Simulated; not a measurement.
Crystal: TaAl3.

```xyz
4
Lattice="-1.9206 1.9206 4.2701 1.9206 -1.9206 4.2701 1.9206 1.9206 -4.2701" Properties=species:S:1:pos:R:3 pbc="T T T"
Ta    0.0000    0.0000    4.2701
Al    1.9206    0.0000    2.1351
Al    0.0000    1.9206    2.1351
Al    0.0000    0.0000    0.0000
```

Base run:

```yaml
Program: an electronic-structure code
Functional: r2SCAN
Potentials_or_basis: all-electron LAPW, scalar-relativistic
Cutoff: 205 eV (chosen from the basis error)
Basis_error_allowed: 0.002 eV/atom
k_mesh: 10 × 10 × 10
Occupations: fermi-dirac, width 0.05 eV
Spin: no spin polarisation
```

Its results: pressure -1.0 GPa.

Q: The run is repeated on the same cell with these changes: functional from r2SCAN to LDA. What comes out?

A: Pressure -4.9 GPa.

Wall-clock times with 4 atoms in the input: LDA band structure, 43 s; r2SCAN band structure, 46 s. They ran on 2 threads of AMD EPYC 7R43 (Zen 3). This isn't a like-for-like benchmark. The hosts were shared, and the program was a development build.
